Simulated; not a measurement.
**Which magnetic order does GdIn (P4/mmm) prefer in this cell?**

```
Gd In
1.0
     0.00000    0.00000    3.64000
     3.83000    0.00000    0.00000
     0.00000    7.66000    0.00000
Gd In
2 2
Cartesian
  0.0000 0.0000 0.0000
  0.0000 3.8300 0.0000
  1.9150 1.9150 1.8200
  1.9150 5.7450 1.8200
```

Geometry: a structure as deposited in COD, repeated to hold the magnetic orders; nothing is relaxed.

Common settings: PBE, 7×7×4 k mesh, Fermi–Dirac smearing of 0.05 eV. PAW means the program on its default frozen-core files; LAPW is all-electron LAPW. Site moments are integrated in spheres about the atoms, whose radii differ between the methods. Start moments of the first PAW run (μB): Gd1 7, Gd2 7.

Energies count from the run that starts all moments parallel. Patterns list the atoms that start with 0.5 μB or more.

```json
{"start": "Gd1↑, Gd2↑", "ΔF PAW (meV/atom)": "0.0", "ΔF LAPW (meV/atom)": "0.0", "largest moment, PAW (μB)": "?", "M, PAW (μB/cell)": "14.39", "order at the end, PAW": "kept", "P, PAW (GPa)": "2.1"}
{"start": "Gd1↑, Gd2↓", "ΔF PAW (meV/atom)": "-8.3", "ΔF LAPW (meV/atom)": "-8.2", "largest moment, PAW (μB)": "?", "M, PAW (μB/cell)": "0.00", "order at the end, PAW": "kept", "P, PAW (GPa)": "1.9"}
```

Q: Fill in "largest moment, PAW (μB)" for the row "Gd1↑, Gd2↑".

A: 7.06.

Q: Give the missing entry: row "Gd1↑, Gd2↓", column "largest moment, PAW (μB)".

A: 7.14.

Q: Map the PAW energies of the orders that kept their pattern on E = −Σ J s_i s_j over ordered pairs, with couplings only between Gd atoms 3.83 Å apart. What J follows?

A: Per Gd atom, ΔE = Σ J·(n_parallel state − n_order), where n is the mean of Σ s_i s_j over a shell: Gd1↑, Gd2↓ has ΔE = -16.6 meV and Δn = 4.0. This gives J(3.83 Å) = -4.14 meV, which fits exactly since there are as many orders as couplings. All other shells are lumped into these numbers, so they are effective couplings.

The lowest of these ends as follows. Site moments (μB): Gd1 7.14, Gd2 -7.14, In3 0.00, In4 0.00. Cell moment 0.00 μB. Orders of other supercells weren't tried and can lie lower.

Without U a semilocal functional puts the f levels too near the Fermi level, which can change moments and the order of magnetic states; site and cell moments are spin moments. Spin–orbit coupling is left out although heavy atoms are present. With open f shells a run can end in a state that isn't the lowest. None of this fixes the real material's magnetic order: only patterns that fit the cell were computed, at zero temperature, with a functional that can overstate moments. Left out because it may lie on a higher state: PAW, no spin polarisation.

Run times: 4 timed runs behind this (inputs of 4 atoms) took 19 s to 1.7 min of wall time each, on 2 threads of Arm Neoverse V1. Launch command: `dft run input.yaml --threads 2 --pin off --max-ram 6144MiB --backend cpu --events-out ev --progress --plain --runs-dir out`. The hosts were shared, so the times are rough. The program was a development build.
